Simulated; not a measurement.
# TiO (P-62m): reference runs

How does TiO come out in PBEsol? The cell is run as given and disturbed.

Program: an electronic-structure code. These are calculated values, not measurements. Logs are shortened: lines on timing, memory, paths and dates and some standing lists are left out, and cuts for length are marked.

## 1. Starting point

It takes space group P-62m (No. 189, hexagonal). Conventional cell: a = 4.989 Å, b = 4.989 Å, c = 2.873 Å, α = 90.00°, β = 90.00°, γ = 120.00°. Ti (site symmetry -62m) is surrounded by 3 O at 1.97 Å. Around Ti (site symmetry -6) lie 6 O at 2.10 Å. Around O (site symmetry m2m) lie 5 Ti at 1.97 to 2.10 Å.

The cell comes from a database or a generator and needn't be the stable form of this composition.

## 2. Single point, PBEsol

File input.yaml:

```yaml
crystal:
  lattice:
    - [4.989087772, 0.0, 0.0]
    - [-2.494543886, 4.3206767523, 0.0]
    - [0.0, 0.0, 2.87331344]
  atoms:
    - { symbol: Ti, position: [0.0, 0.0, 0.0] }
    - { symbol: Ti, position: [0.3333333333, 0.6666666667, 0.5] }
    - { symbol: Ti, position: [0.6666666667, 0.3333333333, 0.5] }
    - { symbol: O, position: [0.0, 0.39444076, 0.0] }
    - { symbol: O, position: [0.39444076, 0.0, 0.0] }
    - { symbol: O, position: [0.60555924, 0.60555924, 0.0] }
hamiltonian:
  xc: pbesol
  pseudopotentials: { kind: paw }
kpoints:
  mp_grid: { grid: [6, 6, 9] }
scf:
  occupations: { method: fermi_dirac, width: 0.05 }
output:
  forces: true
  stress: true
  eigenvalues: true
```

Potentials or basis: built-in PAW.

Started as:

```bash
$ dft run input.yaml --threads 2 --pin off --max-ram 5632MiB --backend cpu --events-out ev --progress --plain --runs-dir out
```

What it wrote:

```text
Warning: RAYON_NUM_THREADS=2 ignored (pool sized by the plan → 2); use --threads N
Engine: dft, x86_64-unknown-linux-gnu
Pseudopotentials: kind: paw
Pseudopotential: Ti, paw, valence charge 12, recommended cutoff 420 eV (normal), Ti.paw
Pseudopotential: O, paw, valence charge 6, recommended cutoff 420 eV (normal), O.paw
Functional definition: PBEsol
  exchange = pbesol_x
  correlation = pbesol_c
Crystal: 6 atoms, lattice volume = 61.938 Å³
Basis set: ecut = 420 eV, 1251 PW (Γ), exchange–correlation on 72×72×40 points (8 copies of the dense FFT grid, shifted against one another)
Bands: 33, of which v1, the nominal top of the filled ones, is band 27 counted from 1 (26 counted from 0)
Symmetry: 12 space group operations
Space group: P-62m (ITA 189), of the structure as read, at distance tolerance 4.0e-5 Å
k-points: 35 of 324 (time reversal used)
Non-local potential: Ti, projectors of the file, l = 0: 3, l = 1: 2, l = 2: 3, l = 3: 1
Non-local potential: O, projectors of the file, l = 0: 2, l = 1: 2, l = 2: 1
PAW form: soft (Blöchl's): semilocal exchange-correlation on the pseudo side does not see the compensation charge
PAW frozen core: Ti, regenerated for the run's functional, and the local potential with it (the file was generated under x = pbe(κ = 0.804, μ = 0.2195149727645171), c = pbe(β = 0.06672455060314922))
PAW frozen core: O, regenerated for the run's functional, and the local potential with it (the file was generated under x = pbe(κ = 0.804, μ = 0.2195149727645171), c = pbe(β = 0.06672455060314922))
PAW one-centre angular grid: Ti, 590 points (default); XC on 64 Gauss nodes
PAW one-centre angular grid: O, 110 points (default); XC on 64 Gauss nodes
Initial density: superposition of atomic densities (neutral atoms: chi_scale 0, normalization atom), corrected by the library's trained network
Initial wavefunctions: pseudopotential atomic-orbital guess
Functional: x = pbesol(κ = 0.804, μ = 0.12345679012345678), c = pbesol(β = 0.046)
SCF iter   1: F=—  HF=-9112.830215 eV  |F-HF|=—  |Δ(HF+E_count)|=         —  Δρ=1.45e-2  dr2=9.31e-2  ethr=1.77e-3  ⟨swp⟩=4.6  Hψ=4484  notcnv=0
preconditioner: auto → Kerker (q_TF=auto, 2.667 Å⁻¹)  [metal: Δε(μ)=0.084 eV  Ē_g=9.841 eV  σ=0.050 eV  W_gap=0.40  n_scr=26 (ndim 8)  ℏωp=25.8 eV  f_vac=0.000  D(μ)=0.59/eV (n_scr^D=0)]
SCF iter   2: F=—  HF=-9112.808737 eV  |F-HF|=—  |Δ(HF+E_count)|=   2.15e-2  Δρ=5.81e-3  dr2=1.81e-2  ethr=1.72e-4  ⟨swp⟩=2.1  Hψ=2055  notcnv=0
SCF iter   3: F=—  HF=-9112.805420 eV  |F-HF|=—  |Δ(HF+E_count)|=   3.32e-3  Δρ=1.81e-3  dr2=2.10e-3  ethr=3.35e-5  ⟨swp⟩=2.5  Hψ=1990  notcnv=0
SCF iter   4: F=—  HF=-9112.805051 eV  |F-HF|=—  |Δ(HF+E_count)|=   3.69e-4  Δρ=5.01e-4  dr2=1.69e-4  ethr=3.89e-6  ⟨swp⟩=2.4  Hψ=1630  notcnv=0
SCF iter   5: F=—  HF=-9112.805010 eV  |F-HF|=—  |Δ(HF+E_count)|=   4.04e-5  Δρ=1.57e-4  dr2=1.42e-5  ethr=3.13e-7  ⟨swp⟩=2.1  Hψ=1584  notcnv=0
SCF iter   6: F=—  HF=-9112.804919 eV  |F-HF|=—  |Δ(HF+E_count)|=   9.18e-5  Δρ=3.14e-5  dr2=6.69e-7  ethr=2.63e-8  ⟨swp⟩=2.1  Hψ=1650  notcnv=0
SCF iter   7: F=-9112.804918 eV  HF=-9112.804918 eV  |F-HF|=2.62e-8  |Δ(HF+E_count)|=   6.16e-8  Δρ=7.87e-6  dr2=5.14e-8  ethr=1.85e-10  ⟨swp⟩=6.1  Hψ=4456  notcnv=0
SCF 1 converged in 7 iterations: F = -9112.804918 eV  dr2 = 5.14e-8
SCF converged after 7 iterations
Free energy (F): -9112.804918 eV
Harris-Foulkes:  -9112.804918 eV  (|F-HF|=2.62e-8)
Internal energy: -9112.799666 eV  (E = F + TS)
E sigma→0 (E₀):  -9112.802292 eV
Entropy (-TS):   -0.005253 eV (-0.875 meV/atom)
Fermi energy:    15.896921 eV
--- Per-component energies (eV) ---
  E_band       = -368.434935
  E_kinetic    = 1349.686094
  E_local      = -3004.089453  (includes V_loc(G=0)·N_el)
  E_nonlocal   = 170.471070
  E_hartree    = 1191.768245
  E_xc         = -512.686557
  E_vxc        = -650.641173  (∫ρ·V_xc dr)
  E_paw        = -3524.122642  (= ΣΔE_a)
  E_vpaw       = -617.407113  (= ΣTr[D̂ρ^β])
  E_aug_tail   = 0.007630  (compensation charges beyond the density's cutoff)
  E_ewald      = -4784.358070
  E_core_change = 0.524017  (= ΣΔE_core)
  E_smearing   = -0.005253  (= −TS)
  E_closure    = -0.000000  (closes the sum)
  Σ components = -9112.804918   (vs F -9112.804918, Δ=0.00e0)
--- Forces (eV/Å), atoms counted from 1 ---
  atom   1  Ti    -0.00000000     0.00000000     0.00000000
  atom   2  Ti     0.00000000    -0.00000000     0.00000000
  atom   3  Ti     0.00000000     0.00000000     0.00000000
  atom   4  O      0.01462183    -0.02532576     0.00000000
  atom   5  O     -0.02924367     0.00000000     0.00000000
  atom   6  O      0.01462183     0.02532576     0.00000000
  max |Σ_I F_I| component: 7.98e-17 eV/Å
--- Stress (GPa, compression-positive) ---
       -5.216601      -0.000000       0.000000
        0.000000      -5.216601       0.000000
        0.000000       0.000000      -6.880229
  P = ⅓ Tr σ = -5.7711 GPa (-57.711 kbar)
--- Band table (eV; the first three rows and the last of 35) ---
  k-point 0: bands = ["-42.1524", "-42.0710", "-41.5987", "-18.7264", "-18.7264", "-18.4287", "-18.4287", "-18.4202", "-18.3287", "-18.1179", "-18.1179", "-17.5441", "-6.1086", "-4.5419", "-4.5419", "6.5716", "8.2570", "8.2570", "9.2034", "9.2034", "9.3395", "10.0298", "10.0298", "10.3583", "12.4680", "15.0571", "15.0651", "15.0651", "16.1850", "16.1850", "16.6694", "16.6694", "17.0730"]
  k-point 1: bands = ["-42.1454", "-42.0647", "-41.5935", "-18.7095", "-18.7095", "-18.4957", "-18.4154", "-18.4154", "-18.3862", "-18.1195", "-18.1195", "-17.5912", "-5.9816", "-4.5679", "-4.5679", "6.7833", "8.1621", "8.1621", "9.1090", "9.1090", "9.3883", "9.7548", "9.9835", "9.9835", "13.0985", "14.8926", "14.8926", "15.3421", "16.4411", "16.4411", "16.7790", "16.7790", "17.1669"]
  k-point 2: bands = ["-42.1273", "-42.0487", "-41.5805", "-18.6825", "-18.6662", "-18.6662", "-18.5298", "-18.3793", "-18.3793", "-18.1259", "-18.1259", "-17.7090", "-5.6560", "-4.6352", "-4.6352", "7.3336", "7.9268", "7.9268", "8.5418", "8.8440", "8.8440", "9.7074", "9.9422", "9.9422", "14.2823", "14.6003", "14.6003", "16.1513", "16.7542", "16.7542", "16.8544", "16.8544", "17.4195"]
  k-point 34: bands = ["-42.0560", "-42.0560", "-41.5558", "-18.9276", "-18.9276", "-18.6318", "-18.4383", "-18.4383", "-18.2511", "-18.1397", "-18.1397", "-17.9113", "-4.9537", "-4.7631", "-4.7631", "7.5074", "7.5074", "7.8976", "7.8976", "8.0561", "8.4435", "9.0031", "10.1825", "10.1825", "14.4405", "14.4724", "14.4724", "17.0415", "17.0415", "17.3301", "17.3449", "17.3449", "17.5268"]
```

Run time: 1.9 s. Hardware: 2 threads of Intel Xeon 6975P-C (Granite Rapids), shared host; peak memory 0.4 GiB.

What came out:

```
Free energy            : -9112.8049 eV
Pressure               : -5.8 GPa
Largest force          : 0.029 eV/Å
Band gap on the k mesh : none (metal or under the smearing width)
```

Forces in eV/Å, atoms in the order of the input:
```
Ti   0.000  0.000  0.000
Ti   0.000  0.000  0.000
Ti   0.000  0.000  0.000
O    0.015 -0.025  0.000
O   -0.029  0.000  0.000
O    0.015  0.025  0.000
```

Stress tensor (GPa, compression positive):
```
-5.22  0.00  0.00
 0.00 -5.22  0.00
 0.00  0.00 -6.88
```

Levels at points of the mesh, in eV from the Fermi level:
| k point | band 23 | band 24 | band 25 | band 26 | band 27 | band 28 | band 29 | band 30 | band 31 | band 32 |
| --- | --- | --- | --- | --- | --- | --- | --- | --- | --- | --- |
| (0.00, 0.00, 0.00) | -5.87 | -5.54 | -3.43 | -0.84 | -0.83 | -0.83 | 0.29 | 0.29 | 0.77 | 0.77 |
| (0.00, -0.50, 0.00) | -6.02 | -5.25 | -2.50 | -2.08 | -1.79 | 0.35 | 0.89 | 1.10 | 1.35 | 1.36 |

Caveat: the pressure holds a Pulay correction of +0.6 GPa for the finite cutoff; semilocal functionals often make such compounds metallic where correlation or magnetic order opens a gap, which also shifts bond lengths; the PAW data sets come from PBE, with cores solved anew for the run's functional, which leaves a small shift of forces and pressure.

## 3. Single point, PBEsol (atoms moved at random, drawn with an rms of 0.05 Å)

File input.yaml:

```yaml
crystal:
  lattice:
    - [4.989087772, 0.0, 0.0]
    - [-2.494543886, 4.3206767523, 0.0]
    - [0.0, 0.0, 2.87331344]
  atoms:
    - { symbol: Ti, position: [-0.004674, -0.009647, 0.017302] }
    - { symbol: Ti, position: [0.319184, 0.654073, 0.492832] }
    - { symbol: Ti, position: [0.656866, 0.321894, 0.495137] }
    - { symbol: O, position: [0.00276, 0.393502, 0.003509] }
    - { symbol: O, position: [0.389617, -0.003107, 0.0059] }
    - { symbol: O, position: [0.603713, 0.602415, -0.003862] }
hamiltonian:
  xc: pbesol
  pseudopotentials: { kind: paw }
kpoints:
  mp_grid: { grid: [6, 6, 9] }
scf:
  occupations: { method: fermi_dirac, width: 0.05 }
output:
  forces: true
  stress: true
  eigenvalues: true
```

Potentials or basis: built-in PAW.

Started as:

```bash
$ dft run input.yaml --threads 2 --pin off --max-ram 5632MiB --backend cpu --events-out ev --progress --plain --runs-dir out
```

What it wrote:

```text
Warning: RAYON_NUM_THREADS=2 ignored (pool sized by the plan → 2); use --threads N
[... 7 set-up lines as earlier in the session ...]
Crystal: 6 atoms, lattice volume = 61.938 Å³
Basis set: ecut = 420 eV, 1251 PW (Γ), exchange–correlation on 72×72×40 points (8 copies of the dense FFT grid, shifted against one another)
Bands: 33, of which v1, the nominal top of the filled ones, is band 27 counted from 1 (26 counted from 0)
Symmetry: 1 space group operations
Space group: P1 (ITA 1), of the structure as read, at distance tolerance 4.0e-5 Å
k-points: 164 of 324 (time reversal used)
[... 10 set-up lines as earlier in the session ...]
SCF iter   1: F=—  HF=-9112.768143 eV  |F-HF|=—  |Δ(HF+E_count)|=         —  Δρ=1.46e-2  dr2=9.66e-2  ethr=1.77e-3  ⟨swp⟩=4.6  Hψ=21009  notcnv=0
preconditioner: auto → Kerker (q_TF=auto, 2.667 Å⁻¹)  [metal: Δε(μ)=0.057 eV  Ē_g=9.838 eV  σ=0.050 eV  W_gap=0.26  n_scr=26 (ndim 8)  ℏωp=25.8 eV  f_vac=0.000  D(μ)=0.60/eV (n_scr^D=0)]
SCF iter   2: F=—  HF=-9112.746308 eV  |F-HF|=—  |Δ(HF+E_count)|=   2.18e-2  Δρ=5.86e-3  dr2=1.90e-2  ethr=1.79e-4  ⟨swp⟩=2.0  Hψ=9619  notcnv=0
SCF iter   3: F=—  HF=-9112.742873 eV  |F-HF|=—  |Δ(HF+E_count)|=   3.44e-3  Δρ=1.80e-3  dr2=2.14e-3  ethr=3.52e-5  ⟨swp⟩=2.5  Hψ=9340  notcnv=0
SCF iter   4: F=—  HF=-9112.742493 eV  |F-HF|=—  |Δ(HF+E_count)|=   3.79e-4  Δρ=4.98e-4  dr2=1.72e-4  ethr=3.97e-6  ⟨swp⟩=2.3  Hψ=7575  notcnv=0
SCF iter   5: F=—  HF=-9112.742456 eV  |F-HF|=—  |Δ(HF+E_count)|=   3.78e-5  Δρ=1.58e-4  dr2=1.51e-5  ethr=3.19e-7  ⟨swp⟩=2.1  Hψ=7438  notcnv=0
SCF iter   6: F=—  HF=-9112.742394 eV  |F-HF|=—  |Δ(HF+E_count)|=   6.12e-5  Δρ=3.24e-5  dr2=7.84e-7  ethr=2.80e-8  ⟨swp⟩=2.1  Hψ=7767  notcnv=0
SCF iter   7: F=-9112.742394 eV  HF=-9112.742394 eV  |F-HF|=3.35e-8  |Δ(HF+E_count)|=   9.05e-8  Δρ=8.41e-6  dr2=6.13e-8  ethr=1.85e-10  ⟨swp⟩=6.4  Hψ=20910  notcnv=0
SCF 1 converged in 7 iterations: F = -9112.742394 eV  dr2 = 6.13e-8
SCF converged after 7 iterations
Free energy (F): -9112.742394 eV
Harris-Foulkes:  -9112.742394 eV  (|F-HF|=3.35e-8)
Internal energy: -9112.736895 eV  (E = F + TS)
E sigma→0 (E₀):  -9112.739645 eV
Entropy (-TS):   -0.005499 eV (-0.917 meV/atom)
Fermi energy:    15.898418 eV
--- Per-component energies (eV) ---
  E_band       = -368.390643
  E_kinetic    = 1350.021291
  E_local      = -3006.935820  (includes V_loc(G=0)·N_el)
  E_nonlocal   = 170.545703
  E_hartree    = 1193.103094
  E_xc         = -512.738686
  E_vxc        = -650.709527  (∫ρ·V_xc dr)
  E_paw        = -3524.205295  (= ΣΔE_a)
  E_vpaw       = -617.527885  (= ΣTr[D̂ρ^β])
  E_aug_tail   = 0.007672  (compensation charges beyond the density's cutoff)
  E_ewald      = -4783.058871
  E_core_change = 0.524017  (= ΣΔE_core)
  E_smearing   = -0.005499  (= −TS)
  E_closure    = 0.000000  (closes the sum)
  Σ components = -9112.742394   (vs F -9112.742394, Δ=0.00e0)
--- Forces (eV/Å), atoms counted from 1 ---
  atom   1  Ti    -0.24688230     0.36654094    -0.42433544
  atom   2  Ti     0.58628180     0.50532032     0.45722527
  atom   3  Ti     0.15072655     0.39376189     0.31864804
  atom   4  O     -0.39660946    -0.64673395    -0.19798348
  atom   5  O      0.09383645    -0.26983135    -0.24098886
  atom   6  O     -0.18740796    -0.34908642     0.08741778
  max |Σ_I F_I| component: 5.49e-5 eV/Å
--- Stress (GPa, compression-positive) ---
       -4.657642       1.289552       0.267528
        1.289552      -4.509935       0.402484
        0.267528       0.402484      -6.258806
  P = ⅓ Tr σ = -5.1421 GPa (-51.421 kbar)
--- Band table (eV; the first three rows and the last of 164) ---
  k-point 0: bands = ["-42.1437", "-42.0619", "-41.5973", "-18.7424", "-18.6959", "-18.4349", "-18.4149", "-18.4133", "-18.3226", "-18.1247", "-18.1082", "-17.5441", "-6.1090", "-4.5840", "-4.5028", "6.5829", "8.2298", "8.2899", "9.0937", "9.2803", "9.3160", "9.9933", "10.0220", "10.3572", "12.4829", "15.0370", "15.0720", "15.1023", "16.1589", "16.2274", "16.6198", "16.7119", "17.0769"]
  k-point 1: bands = ["-42.1365", "-42.0556", "-41.5921", "-18.7247", "-18.6798", "-18.4905", "-18.4207", "-18.4009", "-18.3802", "-18.1264", "-18.1098", "-17.5912", "-5.9824", "-4.6136", "-4.5244", "6.7942", "8.1295", "8.1948", "9.0264", "9.1660", "9.3526", "9.7534", "9.9503", "9.9986", "13.1054", "14.8637", "14.9279", "15.3524", "16.4269", "16.4615", "16.7215", "16.8269", "17.1679"]
  k-point 2: bands = ["-42.1185", "-42.0397", "-41.5790", "-18.6809", "-18.6767", "-18.6377", "-18.5242", "-18.3833", "-18.3658", "-18.1333", "-18.1162", "-17.7091", "-5.6578", "-4.6904", "-4.5802", "7.3433", "7.8894", "7.9586", "8.5137", "8.8247", "8.8807", "9.6683", "9.8999", "9.9775", "14.2786", "14.5692", "14.6405", "16.1526", "16.7321", "16.7521", "16.8329", "16.8924", "17.4132"]
  k-point 163: bands = ["-42.0611", "-42.0328", "-41.5544", "-18.9801", "-18.8581", "-18.6169", "-18.5005", "-18.3529", "-18.2584", "-18.1724", "-18.1201", "-17.9100", "-4.9525", "-4.7888", "-4.7499", "7.2499", "7.4002", "7.9129", "7.9406", "8.1556", "8.9402", "9.2528", "9.5236", "10.3513", "13.9436", "14.4622", "15.3325", "16.3671", "16.4361", "17.3815", "17.5059", "17.7305", "17.8490"]
```

Wall time 8 s (2 threads of Intel Xeon 6975P-C (Granite Rapids), shared host); peak memory 0.53 GiB.

Results:

```
Free energy            : -9112.7424 eV
Pressure               : -5.1 GPa
Largest force          : 0.899 eV/Å
Band gap on the k mesh : none (metal or under the smearing width)
```

Forces on the atoms (eV/Å):
```
Ti  -0.247  0.367 -0.424
Ti   0.586  0.505  0.457
Ti   0.151  0.394  0.319
O   -0.397 -0.647 -0.198
O    0.094 -0.270 -0.241
O   -0.187 -0.349  0.087
```

Stress tensor (GPa, compression positive):
```
-4.66  1.29  0.27
 1.29 -4.51  0.40
 0.27  0.40 -6.26
```

Caveat: the pressure holds a Pulay correction of +0.6 GPa for the finite cutoff; semilocal functionals often make such compounds metallic where correlation or magnetic order opens a gap, which also shifts bond lengths; the PAW data sets come from PBE, with cores solved anew for the run's functional, which leaves a small shift of forces and pressure.
